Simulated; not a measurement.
# Sr3ScB3O9: checks on the settings of a gradient run, part 2 of 2

More tests of how the quadrupolar parameters of Sr3ScB3O9 respond to changes of cell, atoms or settings. The cell is a COD entry. Its positions were relaxed in an earlier run. Planned: a check of ecutwfc with hubbard; a check of algorithm with beta.

DFT, PBE, plane-wave PAW, default files, scalar-relativistic, as far as a step names no other. The steps go on from the part before.

### Step 3. Settings changed: scf.mixing.algorithm = anderson, scf.mixing.beta = 0.3

input.yaml

```yaml
crystal:
  lattice:
    - [6.0675, 3.5030727583, 3.0613333333]
    - [-6.0675, 3.5030727583, 3.0613333333]
    - [0.0, -7.0061455166, 3.0613333333]
  atoms:
    - { symbol: Sr, position: [0.3488668571, 0.7387207458, 0.838038131] }
    - { symbol: Sr, position: [0.838038131, 0.3488668571, 0.7387207458] }
    - { symbol: Sr, position: [0.7387207458, 0.838038131, 0.3488668571] }
    - { symbol: Sr, position: [0.6511331429, 0.2612792542, 0.161961869] }
    - { symbol: Sr, position: [0.161961869, 0.6511331429, 0.2612792542] }
    - { symbol: Sr, position: [0.2612792542, 0.161961869, 0.6511331429] }
    - { symbol: Sc, position: [0.5, 0.5, 0.5] }
    - { symbol: Sc, position: [0.0, 0.0, 0.0] }
    - { symbol: B, position: [0.9602730133, 0.7100950394, 0.6296776502] }
    - { symbol: B, position: [0.6296776502, 0.9602730133, 0.7100950394] }
    - { symbol: B, position: [0.7100950394, 0.6296776502, 0.9602730133] }
    - { symbol: B, position: [0.0397269867, 0.2899049606, 0.3703223498] }
    - { symbol: B, position: [0.3703223498, 0.0397269867, 0.2899049606] }
    - { symbol: B, position: [0.2899049606, 0.3703223498, 0.0397269867] }
    - { symbol: O, position: [0.0165586653, 0.7396675772, 0.8268116674] }
    - { symbol: O, position: [0.8268116674, 0.0165586653, 0.7396675772] }
    - { symbol: O, position: [0.7396675772, 0.8268116674, 0.0165586653] }
    - { symbol: O, position: [0.9834413347, 0.2603324228, 0.1731883326] }
    - { symbol: O, position: [0.1731883326, 0.9834413347, 0.2603324228] }
    - { symbol: O, position: [0.2603324228, 0.1731883326, 0.9834413347] }
    - { symbol: O, position: [0.1907423011, 0.4455272058, 0.9205534372] }
    - { symbol: O, position: [0.9205534372, 0.1907423011, 0.4455272058] }
    - { symbol: O, position: [0.4455272058, 0.9205534372, 0.1907423011] }
    - { symbol: O, position: [0.8092576989, 0.5544727942, 0.0794465628] }
    - { symbol: O, position: [0.0794465628, 0.8092576989, 0.5544727942] }
    - { symbol: O, position: [0.5544727942, 0.0794465628, 0.8092576989] }
    - { symbol: O, position: [0.4334428721, 0.4931179951, 0.2155055671] }
    - { symbol: O, position: [0.2155055671, 0.4334428721, 0.4931179951] }
    - { symbol: O, position: [0.4931179951, 0.2155055671, 0.4334428721] }
    - { symbol: O, position: [0.5665571279, 0.5068820049, 0.7844944329] }
    - { symbol: O, position: [0.7844944329, 0.5665571279, 0.5068820049] }
    - { symbol: O, position: [0.5068820049, 0.7844944329, 0.5665571279] }
kpoints:
  mp_grid: { grid: [3, 3, 3] }
scf:
  occupations: { method: fermi_dirac, width: 0.02 }
  mixing: { algorithm: anderson, beta: 0.3 }
hamiltonian:
  xc: pbe
  pseudopotentials: { kind: paw }
output:
  forces: true
  stress: true
  populations: true
  efg:
    quadrupole_moments_barn: { Sr: 0.305, Sc: -0.22, B: 0.04059, O: -0.02558 }
    contact_densities: true
  write_density: true
  write_potential: true
  elf: true
  volumetric_format: npy
```

Command:

```
$ dft run input.yaml --threads 1 --pin off --max-ram 3072MiB --backend cpu --events-out ev --progress --plain --runs-dir out
```

The log of the run:

```text
Warning: RAYON_NUM_THREADS=1 ignored (pool sized by the plan → 1); use --threads N
Sr: output.efg is read without spin–orbit coupling, which moves field gradients at and beside such atoms by some per cent and up to a factor of two; PAW files take it under magnetization.noncollinear and magnetization.spin_orbit
Engine: dft, aarch64-unknown-linux-gnu
Pseudopotentials: kind: paw
Pseudopotential: Sr, paw, valence charge 10, recommended cutoff 420 eV (normal), Sr.paw
Pseudopotential: Sc, paw, valence charge 11, recommended cutoff 420 eV (normal), Sc.paw
Pseudopotential: B, paw, valence charge 3, recommended cutoff 420 eV (normal), B.paw
Pseudopotential: O, paw, valence charge 6, recommended cutoff 420 eV (normal), O.paw
Functional definition: PBE
  parameter kappa = 0.804
  parameter beta = 0.06672455060314922
  exchange = pbe_x(kappa = kappa, mu = beta*pi^2/3)
  correlation = pbe_c(beta = beta)
Crystal: 32 atoms, lattice volume = 390.410 Å³
Basis set: ecut = 420 eV, 7673 PW (Γ), exchange–correlation on 108×108×108 points (8 copies of the dense FFT grid, shifted against one another)
Bands: 136, of which v1, the nominal top of the filled ones, is band 104 counted from 1 (103 counted from 0)
Symmetry: 6 space group operations
Space group: R-3 (ITA 148), of the structure as read, at distance tolerance 7.3e-5 Å
k-points: 6 of 27
Non-local potential: Sr, projectors of the file, l = 0: 3, l = 1: 2, l = 2: 2
Non-local potential: Sc, projectors of the file, l = 0: 3, l = 1: 2, l = 2: 3, l = 3: 1
Non-local potential: B, projectors of the file, l = 0: 2, l = 1: 2, l = 2: 1
Non-local potential: O, projectors of the file, l = 0: 2, l = 1: 2, l = 2: 1
PAW form: soft (Blöchl's): semilocal exchange-correlation on the pseudo side does not see the compensation charge
PAW one-centre angular grid: Sr, 110 points (default); XC on 64 Gauss nodes
PAW one-centre angular grid: Sc, 590 points (default); XC on 64 Gauss nodes
PAW one-centre angular grid: B, 110 points (default); XC on 64 Gauss nodes
PAW one-centre angular grid: O, 110 points (default); XC on 64 Gauss nodes
Initial density: superposition of atomic densities (neutral atoms: chi_scale 0, normalization atom), corrected by the library's trained network
Initial wavefunctions: pseudopotential atomic-orbital guess
Functional: x = pbe(κ = 0.804, μ = 0.2195149727645171), c = pbe(β = 0.06672455060314922)
SCF iter   1: F=—  HF=-36735.530090 eV  |F-HF|=—  |Δ(HF+E_count)|=         —  Δρ=1.93e-3  dr2=7.13e-3  ethr=1.77e-3  ⟨swp⟩=9.3  Hψ=4360  notcnv=0  defer=47
preconditioner: auto → Resta (q_TF=auto, 2.456 Å⁻¹)  ε∞=3.9  [insulator: Δε(μ)=4.747 eV  Ē_g=14.835 eV  σ=0.020 eV  W_gap=1.00  n_scr=92 (ndim 8)  ℏωp=25.2 eV  f_vac=0.008  D(μ)=0.00/eV (n_scr^D=0)  ε∞_Penn≈3.9]
SCF iter   2: F=—  HF=-36735.540776 eV  |F-HF|=—  |Δ(HF+E_count)|=   1.07e-2  Δρ=1.36e-3  dr2=3.27e-3  ethr=3.43e-6  ⟨swp⟩=3.3  Hψ=1938  notcnv=0  defer=144  κ⁻¹=1.0e0(r=1)
SCF iter   3: F=—  HF=-36735.543365 eV  |F-HF|=—  |Δ(HF+E_count)|=   2.59e-3  Δρ=8.42e-4  dr2=1.37e-3  ethr=1.57e-6  ⟨swp⟩=1.5  Hψ=825  notcnv=0  defer=144  κ⁻¹=9.1e-2(r=2)
SCF iter   4: F=—  HF=-36735.545100 eV  |F-HF|=—  |Δ(HF+E_count)|=   1.74e-3  Δρ=1.96e-4  dr2=1.55e-4  ethr=6.60e-7  ⟨swp⟩=2.8  Hψ=1387  notcnv=0  defer=144  κ⁻¹=2.7e-3(r=3)
SCF iter   5: F=—  HF=-36735.545159 eV  |F-HF|=—  |Δ(HF+E_count)|=   5.89e-5  Δρ=1.25e-4  dr2=3.42e-5  ethr=7.44e-8  ⟨swp⟩=2.0  Hψ=945  notcnv=0  defer=144  κ⁻¹=1.1e-4(r=4)
SCF iter   6: F=—  HF=-36735.545922 eV  |F-HF|=—  |Δ(HF+E_count)|=   7.62e-4  Δρ=4.21e-5  dr2=4.90e-6  ethr=1.65e-8  ⟨swp⟩=2.0  Hψ=1095  notcnv=0  defer=144  κ⁻¹=6.6e-6(r=5)
SCF iter   7: F=—  HF=-36735.545924 eV  |F-HF|=—  |Δ(HF+E_count)|=   2.25e-6  Δρ=1.73e-5  dr2=7.11e-7  ethr=2.36e-9  ⟨swp⟩=2.0  Hψ=1200  notcnv=0  defer=144  κ⁻¹=9.8e-7(r=6)
SCF iter   8: F=-36735.545925 eV  HF=-36735.545925 eV  |F-HF|=8.91e-8  |Δ(HF+E_count)|=   5.84e-7  Δρ=5.07e-6  dr2=8.11e-8  ethr=4.81e-11  ⟨swp⟩=18.3  Hψ=7523  notcnv=0
SCF 1 converged in 8 iterations: F = -36735.545925 eV  dr2 = 8.11e-8
SCF converged after 8 iterations
Stability not checked: this state was not tested for a lower state beside it, because the mixer in use, unlike msr1, does not test its closes by its own steps (another_mixer; see scf.mixing.algorithm and scf.lower_state_search)
Free energy (F): -36735.545925 eV
Harris-Foulkes:  -36735.545925 eV  (|F-HF|=8.91e-8)
Internal energy: -36735.545925 eV  (E = F + TS)
E sigma→0 (E₀):  -36735.545925 eV
Fermi energy:    9.219417 eV
--- Per-component energies (eV) ---
  E_band       = -889.655335
  E_kinetic    = 5486.454223
  E_local      = -11990.572562  (includes V_loc(G=0)·N_el)
  E_nonlocal   = 2305.311170
  E_hartree    = 3812.761483
  E_xc         = -2787.494294
  E_vxc        = -3177.322096  (∫ρ·V_xc dr)
  E_paw        = -21400.540903  (= ΣΔE_a)
  E_vpaw       = -1139.089129  (= ΣTr[D̂ρ^β])
  E_aug_tail   = 0.044844  (compensation charges beyond the density's cutoff)
  E_ewald      = -12161.509886
  E_smearing   = -0.000000  (= −TS)
  E_closure    = -0.000000  (closes the sum)
  Σ components = -36735.545925   (vs F -36735.545925, Δ=0.00e0)
--- Forces (eV/Å), atoms counted from 1 ---
  atom   1  Sr     0.00123058     0.00252358     0.01020066
  atom   2  Sr    -0.00280078    -0.00019608     0.01020066
  atom   3  Sr     0.00157020    -0.00232750     0.01020066
  atom   4  Sr    -0.00123058    -0.00252358    -0.01020066
  atom   5  Sr     0.00280078     0.00019608    -0.01020066
  atom   6  Sr    -0.00157020     0.00232750    -0.01020066
  atom   7  Sc     0.00000000     0.00000000     0.00000000
  atom   8  Sc     0.00000000     0.00000000     0.00000000
  atom   9  B     -0.01766502     0.00336499     0.00618291
  atom  10  B      0.00591834    -0.01698085     0.00618291
  atom  11  B      0.01174668     0.01361586     0.00618291
  atom  12  B      0.01766502    -0.00336499    -0.00618291
  atom  13  B     -0.00591834     0.01698085    -0.00618291
  atom  14  B     -0.01174668    -0.01361586    -0.00618291
  atom  15  O     -0.00097630    -0.00837553    -0.00149365
  atom  16  O      0.00774158     0.00334226    -0.00149365
  atom  17  O     -0.00676527     0.00503327    -0.00149365
  atom  18  O      0.00097630     0.00837553     0.00149365
  atom  19  O     -0.00774158    -0.00334226     0.00149365
  atom  20  O      0.00676527    -0.00503327     0.00149365
  atom  21  O     -0.00105537     0.00444230    -0.00020371
  atom  22  O     -0.00331946    -0.00313513    -0.00020371
  atom  23  O      0.00437483    -0.00130717    -0.00020371
  atom  24  O      0.00105537    -0.00444230     0.00020371
  atom  25  O      0.00331946     0.00313513     0.00020371
  atom  26  O     -0.00437483     0.00130717     0.00020371
  atom  27  O      0.00510645    -0.00279910     0.00183963
  atom  28  O     -0.00012913     0.00582186     0.00183963
  atom  29  O     -0.00497731    -0.00302277     0.00183963
  atom  30  O     -0.00510645     0.00279910    -0.00183963
  atom  31  O      0.00012913    -0.00582186    -0.00183963
  atom  32  O      0.00497731     0.00302277    -0.00183963
  max |Σ_I F_I| component: 4.34e-18 eV/Å
--- Stress (GPa, compression-positive) ---
        2.383605       0.000007       0.000000
       -0.000007       2.383605       0.000000
        0.000000       0.000000       2.814340
  P = ⅓ Tr σ = 2.5272 GPa (25.272 kbar)
--- PAW observables at the nuclei: V_zz in 10²¹ V/m², potentials from the cell's mean, atoms counted from 1 ---
  atom   1  Sr V_zz =    -4.407933   η = 0.5098   by run symmetry: allowed   C_q = -32.5079 MHz
            electrostatic potential = -5509.718133 V   contact ρ = 401062.825963 e/Å³
  atom   2  Sr V_zz =    -4.407933   η = 0.5098   by run symmetry: allowed   C_q = -32.5079 MHz
            electrostatic potential = -5509.718133 V   contact ρ = 401062.825963 e/Å³
  atom   3  Sr V_zz =    -4.407933   η = 0.5098   by run symmetry: allowed   C_q = -32.5079 MHz
            electrostatic potential = -5509.718133 V   contact ρ = 401062.825963 e/Å³
  atom   4  Sr V_zz =    -4.407933   η = 0.5098   by run symmetry: allowed   C_q = -32.5079 MHz
            electrostatic potential = -5509.718133 V   contact ρ = 401062.825963 e/Å³
  atom   5  Sr V_zz =    -4.407933   η = 0.5098   by run symmetry: allowed   C_q = -32.5079 MHz
            electrostatic potential = -5509.718133 V   contact ρ = 401062.825963 e/Å³
  atom   6  Sr V_zz =    -4.407933   η = 0.5098   by run symmetry: allowed   C_q = -32.5079 MHz
            electrostatic potential = -5509.718133 V   contact ρ = 401062.825963 e/Å³
  atom   7  Sc V_zz =    +1.334217   η = 0.0000   by run symmetry: allowed   C_q = -7.0975 MHz
            electrostatic potential = -2368.953401 V   contact ρ = 48559.252848 e/Å³
  atom   8  Sc V_zz =    -1.085754   η = 0.0000   by run symmetry: allowed   C_q = +5.7758 MHz
            electrostatic potential = -2368.361181 V   contact ρ = 48558.628112 e/Å³
  atom   9  B  V_zz =    +2.559146   η = 0.1722   by run symmetry: allowed   C_q = +2.5117 MHz
            electrostatic potential = -324.852912 V   contact ρ = 486.631033 e/Å³
  atom  10  B  V_zz =    +2.559146   η = 0.1722   by run symmetry: allowed   C_q = +2.5117 MHz
            electrostatic potential = -324.852912 V   contact ρ = 486.631032 e/Å³
  atom  11  B  V_zz =    +2.559146   η = 0.1722   by run symmetry: allowed   C_q = +2.5117 MHz
            electrostatic potential = -324.852912 V   contact ρ = 486.631037 e/Å³
  atom  12  B  V_zz =    +2.559146   η = 0.1722   by run symmetry: allowed   C_q = +2.5117 MHz
            electrostatic potential = -324.852912 V   contact ρ = 486.631033 e/Å³
  atom  13  B  V_zz =    +2.559146   η = 0.1722   by run symmetry: allowed   C_q = +2.5117 MHz
            electrostatic potential = -324.852912 V   contact ρ = 486.631032 e/Å³
  atom  14  B  V_zz =    +2.559146   η = 0.1722   by run symmetry: allowed   C_q = +2.5117 MHz
            electrostatic potential = -324.852912 V   contact ρ = 486.631037 e/Å³
  atom  15  O  V_zz =    -5.828888   η = 0.7578   by run symmetry: allowed   C_q = +3.6053 MHz
            electrostatic potential = -623.642584 V   contact ρ = 2155.704182 e/Å³
  atom  16  O  V_zz =    -5.828888   η = 0.7578   by run symmetry: allowed   C_q = +3.6053 MHz
            electrostatic potential = -623.642584 V   contact ρ = 2155.704182 e/Å³
  atom  17  O  V_zz =    -5.828888   η = 0.7578   by run symmetry: allowed   C_q = +3.6053 MHz
            electrostatic potential = -623.642584 V   contact ρ = 2155.704182 e/Å³
  atom  18  O  V_zz =    -5.828888   η = 0.7578   by run symmetry: allowed   C_q = +3.6053 MHz
            electrostatic potential = -623.642584 V   contact ρ = 2155.704182 e/Å³
  atom  19  O  V_zz =    -5.828888   η = 0.7578   by run symmetry: allowed   C_q = +3.6053 MHz
            electrostatic potential = -623.642584 V   contact ρ = 2155.704182 e/Å³
  atom  20  O  V_zz =    -5.828888   η = 0.7578   by run symmetry: allowed   C_q = +3.6053 MHz
            electrostatic potential = -623.642584 V   contact ρ = 2155.704182 e/Å³
  atom  21  O  V_zz =    -6.199079   η = 0.4523   by run symmetry: allowed   C_q = +3.8343 MHz
            electrostatic potential = -623.882744 V   contact ρ = 2155.632608 e/Å³
  atom  22  O  V_zz =    -6.199079   η = 0.4523   by run symmetry: allowed   C_q = +3.8343 MHz
            electrostatic potential = -623.882744 V   contact ρ = 2155.632608 e/Å³
  atom  23  O  V_zz =    -6.199079   η = 0.4523   by run symmetry: allowed   C_q = +3.8343 MHz
            electrostatic potential = -623.882744 V   contact ρ = 2155.632608 e/Å³
  atom  24  O  V_zz =    -6.199079   η = 0.4523   by run symmetry: allowed   C_q = +3.8343 MHz
            electrostatic potential = -623.882744 V   contact ρ = 2155.632608 e/Å³
  atom  25  O  V_zz =    -6.199079   η = 0.4523   by run symmetry: allowed   C_q = +3.8343 MHz
            electrostatic potential = -623.882744 V   contact ρ = 2155.632608 e/Å³
  atom  26  O  V_zz =    -6.199079   η = 0.4523   by run symmetry: allowed   C_q = +3.8343 MHz
            electrostatic potential = -623.882744 V   contact ρ = 2155.632608 e/Å³
  atom  27  O  V_zz =    -5.580090   η = 0.7959   by run symmetry: allowed   C_q = +3.4514 MHz
            electrostatic potential = -623.488917 V   contact ρ = 2155.391566 e/Å³
  atom  28  O  V_zz =    -5.580090   η = 0.7959   by run symmetry: allowed   C_q = +3.4514 MHz
            electrostatic potential = -623.488917 V   contact ρ = 2155.391566 e/Å³
  atom  29  O  V_zz =    -5.580090   η = 0.7959   by run symmetry: allowed   C_q = +3.4514 MHz
            electrostatic potential = -623.488917 V   contact ρ = 2155.391566 e/Å³
  atom  30  O  V_zz =    -5.580090   η = 0.7959   by run symmetry: allowed   C_q = +3.4514 MHz
            electrostatic potential = -623.488917 V   contact ρ = 2155.391566 e/Å³
  atom  31  O  V_zz =    -5.580090   η = 0.7959   by run symmetry: allowed   C_q = +3.4514 MHz
            electrostatic potential = -623.488917 V   contact ρ = 2155.391566 e/Å³
  atom  32  O  V_zz =    -5.580090   η = 0.7959   by run symmetry: allowed   C_q = +3.4514 MHz
            electrostatic potential = -623.488917 V   contact ρ = 2155.391566 e/Å³
--- Band table (eV; the first three rows and the last of 6) ---
[... 4 lines left out ...]
--- Löwdin populations: 32 sites ---
  site symbol       q [e]
     0     Sr      8.2221
     1     Sr      8.2221
     2     Sr      8.2221
     3     Sr      8.2221
     4     Sr      8.2221
     5     Sr      8.2221
     6     Sc      9.8651
     7     Sc      9.6863
     8      B      2.5928
     9      B      2.5928
    10      B      2.5928
    11      B      2.5928
    12      B      2.5928
    13      B      2.5928
    14      O      6.7171
    15      O      6.7171
    16      O      6.7171
    17      O      6.7171
    18      O      6.7171
    19      O      6.7171
    20      O      6.8274
    21      O      6.8274
    22      O      6.8274
    23      O      6.8274
    24      O      6.8274
    25      O      6.8274
    26      O      6.7152
    27      O      6.7152
    28      O      6.7152
    29      O      6.7152
    30      O      6.7152
    31      O      6.7152
  spilling = 0.009622 (of n_electrons = 208.000000)
```

Wall time 50 s (1 thread of Arm Neoverse V1, shared host); peak memory 0.84 GiB.

State: gap on the mesh 4.75 eV, largest force 0.019 eV/Å, pressure 2.5 GPa.

Beside the values of step 1 (V_zz in 10²¹ V/m²):

```csv
site,atoms,"V_zz, PBE relaxed","V_zz, new settings","η, PBE relaxed","η, new settings"
Sr,"1, 2, 3, …",-4.41,-4.41,0.51,0.51
Sc7,7,1.33,1.33,0.00,0.00
Sc8,8,-1.09,-1.09,0.00,0.00
B,"9, 10, 11, …",2.56,2.56,0.17,0.17
O15,"15, 16, 17, …",-5.83,-5.83,0.76,0.76
O21,"21, 22, 23, …",-6.20,-6.20,0.45,0.45
O27,"27, 28, 29, …",-5.58,-5.58,0.80,0.80
```

The sizes of the gradients above 0.15 moved by less than 0.1 % at any site. The free energy stayed within 0.1 meV/atom.

Density in a lattice plane of the grid's cell (edges 7.65 and 7.65 Å, at 0.000 of the third edge), which holds Sc and O.

Values in e/Å³, 12 rows by 12 columns:
```
2.74 0.33 0.13 0.09 0.03 0.04 0.13 0.17 0.09 0.07 0.14 1.38
0.12 0.06 0.07 0.05 0.03 0.17 1.01 1.08 0.36 0.40 1.06 0.57
0.07 0.03 0.05 0.05 0.05 0.35 1.78 1.64 0.67 2.55 6.71 1.13
0.04 0.07 0.17 0.17 0.07 0.15 0.37 0.51 0.58 1.66 2.32 0.29
0.03 0.11 0.30 0.23 0.05 0.04 0.07 0.12 0.13 0.19 0.16 0.05
0.04 0.07 0.12 0.08 0.03 0.03 0.03 0.03 0.03 0.08 0.12 0.07
0.03 0.05 0.16 0.19 0.13 0.12 0.07 0.04 0.05 0.23 0.30 0.11
0.04 0.29 2.32 1.66 0.58 0.51 0.37 0.15 0.07 0.17 0.17 0.07
0.07 1.13 6.71 2.55 0.67 1.64 1.78 0.35 0.05 0.05 0.05 0.03
0.12 0.57 1.06 0.40 0.36 1.08 1.01 0.17 0.03 0.05 0.07 0.06
2.74 1.38 0.14 0.07 0.09 0.17 0.13 0.04 0.03 0.09 0.13 0.33
7.29 2.74 0.12 0.07 0.04 0.03 0.04 0.03 0.04 0.07 0.12 2.74
```
Columns run along the first of these edges and rows up along the second, over one cell in 12 and 12 even steps from the bottom left corner. Atoms in the plane (fractional): Sc at (0.00, 0.00), O at (0.83, 0.74), O at (0.17, 0.26).

ELF in the same plane.

Ten even steps from ' ' (0.00) to '@' (0.84):
```
**%%++  ..::::..          ..::..          --%%##
##--    ::::::        --++##**==::    ......==##
      ......      ..==##@@@@%%##==::==**##**--..
                  --##@@@@@@@@%%--++%%@@@@@@@@++
..                ==%%@@@@@@@@++..%%@@**++@@@@**
                  ::**##%%%%**..::@@@@**##@@@@==
        ........    --======--::==##%%@@@@@@**..
        ..----..      ....::::::--==******--..  
      ....::::              ............        
                                                
          ............              ::::....    
    ..--******==--::::::....      ..----..      
  ..**@@@@@@%%##==::--======--    ........      
  ==@@@@##**@@@@::..**%%%%##**::                
..**@@@@++**@@%%..++@@@@@@@@%%==                
  ++@@@@@@@@%%++--%%@@@@@@@@##--                
  ..--**##**==::==##%%@@@@##==..      ......    
####==......    ::==**##++--        ::::::    --
**##%%--          ..::..          ..::::..  ++%%
  ++%%::  ....                      ....  ::%%++
```
Columns run along the first of these edges and rows up along the second, over one cell in 24 and 20 even steps from the bottom left corner. Atoms in the plane (fractional): Sc at (0.00, 0.00), O at (0.83, 0.74), O at (0.17, 0.26).

Both are smooth fields of the valence electrons: close to the nuclei they are not physical.

Outside the cores ELF peaks at 0.87 beside O, off the lines to its neighbours, 0.6 Å from O; 0.87 on the O–B line, 0.7 Å from O; 0.86 on the B–O line, 0.6 Å from B.

### Step 4. Results

This closing draws on all 2 parts.

```
                                                                      quantity                                                                                                          value
                                                                state (step 1)                                            gap on the mesh 4.75 eV, largest force 0.019 eV/Å, pressure 2.5 GPa
                                              V_zz by site, step 1 (10²¹ V/m²)                                         Sr -4.41, Sc7 1.33, Sc8 -1.09, B 2.56, O15 -5.83, O21 -6.20, O27 -5.58
                                                   largest C_Q in size, step 1                                                                                           32.5 MHz, ⁸⁷Sr at Sr
   step 2 (basis.ecutwfc = 600 eV, hamiltonian.hubbard changed) against step 1  1.6 % in the median, 4 % at the site that moves most (small gradients counted from 0.15; O15, -5.83 to -6.06)
step 3 (scf.mixing.algorithm = anderson, scf.mixing.beta = 0.3) against step 1                                                                                    less than 0.1 % at any site
```

What this shows: Site O21 (1 B at 1.37 Å; also 4 Sr at 2.50–2.85 Å) carries the largest gradient. The program warns that gradients near heavy atoms lack spin–orbit coupling.
